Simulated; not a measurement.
**YbNi2 under changes of volume**

One of the cells (14.907 Å³/atom); the others are scaled copies at fixed shape and fractional positions:

```
Yb Ni
1.0
     0.00000    3.54950    3.54950
     3.54950    0.00000    3.54950
     3.54950    3.54950    0.00000
Yb Ni
2 4
Cartesian
  5.3243 5.3243 5.3243
  3.5495 3.5495 3.5495
  2.6621 0.8874 2.6621
  2.6621 2.6621 0.8874
  0.8874 2.6621 2.6621
  0.8874 0.8874 0.8874
```

```yaml
Program: an electronic-structure code
Functional: PBE
Potentials_or_basis: built-in PAW earlier set
Cutoff: 1080 eV
Density_cutoff: 8640 eV
k_mesh: 7 × 7 × 7
Occupations: fermi-dirac, width 0.05 eV
Spin: collinear spin, ferromagnetic start
Starting_moments: "[1.0, 1.0, 1.0, 1.0, 1.0, 1.0] μB"
```

```tsv
volume (Å³/atom)	energy over the lowest point (meV/atom)	pressure (GPa)	moment (μB per cell)
14.012	33.86	10.3	0.00
14.310	17.83	7.2	0.00
14.609	7.21	4.5	0.00
14.907	?	?	?
15.205	0.00	-0.2	0.17
15.503	2.37	-2.2	0.34
15.801	8.17	-3.9	0.45
```

**Question.** What does the run at 14.907 Å³/atom give?

**Answer.** Energy over the lowest point 1.45 meV/atom; pressure 2.0 GPa; moment 0.00 μB per cell.

Worked out: A Birch-Murnaghan fit of order 3 (a polynomial in V^(-2/3)) to the other rows has its minimum at 15.16 Å³/atom with B0 = V·E''(V) = 106 GPa and B' = 4.9. It gives 1.45 meV/atom at 14.907 Å³/atom, against the run's 1.45, and -dE/dV = 1.9 GPa, against 2.0. A parabola through the other rows of the moment, of slope 0.264 μB per Å³/atom there, gives 0.08 μB, against the run's 0.00.

Energies are extrapolated to zero smearing.

Caveats: without U or exact exchange the f levels are misplaced, which can close gaps and shift moments and volumes; the starting moments weren't kept.

Time and hardware: 7 timed runs behind this (PBE single point; inputs of 6 atoms) took 66 to 98 s of wall time each (median 87 s), on 2 threads of Arm Neoverse V1. Launch command: `dft run input.yaml --threads 2 --pin off --max-ram 5120MiB --backend cpu --events-out ev --progress --plain --runs-dir out`. The hosts were shared, and the program was a development build.
